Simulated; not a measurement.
# Br on a Cl site in CsCl

All numbers below come from an electronic-structure code, DFT PBE, scalar-relativistic, plane waves, PAW. (420 eV cutoff, 2×2×2 k-mesh, Gaussian smearing of 0.01 eV, collinear spin in charge +1, -1 alone)

Host crystal, relaxed:

```cif
data_structure
_symmetry_space_group_name_H-M 'P 1'
_symmetry_Int_Tables_number 1
_cell_length_a 4.2029
_cell_length_b 4.2029
_cell_length_c 4.2029
_cell_angle_alpha 90.000
_cell_angle_beta 90.000
_cell_angle_gamma 90.000
_cell_volume 74.24
loop_
_atom_site_label
_atom_site_type_symbol
_atom_site_fract_x
_atom_site_fract_y
_atom_site_fract_z
_atom_site_occupancy
Cs1 Cs 0.00000 0.00000 0.00000 1
Cl1 Cl 0.50000 0.50000 0.50000 1
```

Supercell of 32 atoms, rows in host cell vectors: 0 -2 2; 2 -2 0; 2 0 2. Atoms relax at the host's cell, keeping the symmetry that the supercell leaves at the site. The cell is small, so energies carry finite-size errors of tenths of an eV. The host's Kohn–Sham gap is 5.02 eV. Atoms are taken from and returned to the elements' standard states. Charged cells are corrected for image charges with the computed static dielectric tensor (mean 10.2) and aligned with the host's potential at far atoms (alignment terms reach 0.07 eV; the program doubts the alignment in some charges, where it is up to 0.06 eV). No band-filling term is added, and the Fermi level counts from the host's valence band top.

Spin-orbit coupling is left out, which matters for the bands and energies of heavy elements.

Defect: Br on a Cl site set at (0.500, 0.500, 0.500) of the host cell. Before relaxation its nearest neighbours are 8 Cs at 3.64 Å.

```tsv
charge	E_f at the valence band top (eV)	over the neutral state (eV)	moment (μB)	largest move (Å)	atoms near the site
+1	0.53	0.10	0.20	0.05	8 Cs at 3.69 Å
0	0.44	0.00	0.00	0.03	8 Cs at 3.67 Å
-1	5.99	5.56	0.25	0.03	8 Cs at 3.67 Å
```

Among the charges computed the stable one is 0 at the valence band top and stays so across the gap. In charge +1, -1 the extra carrier would gain by moving to a band edge of the host, so it isn't bound in the gap. In charge +1, -1 the cell has partly filled bands: a level of the defect may be part filled, the carrier may sit in the host's bands, or levels may cross between the k points, so transitions that involve it are doubtful. Fractional moments come from partly filled bands of the small cell.

Timing: 7 of the runs behind this took 4.6 s to 2 min of wall time each (median 11 s), on 1 to 4 threads of Intel Xeon at 2.8 GHz (Skylake/Cascade Lake), where recorded. Among them: PBE single point, 7.7 s on 4 threads; PBE relaxation (3 runs), 20 s to 2 min each on 4 threads. Launch command of the longest: `dft run input.yaml --threads 4 --pin off --max-ram 6144MiB --backend cpu --events-out ev --progress --plain --runs-dir out`. The times give a sense of scale, and aren't a controlled comparison. Some machines were shared, so the times are rough. The program was a development build.
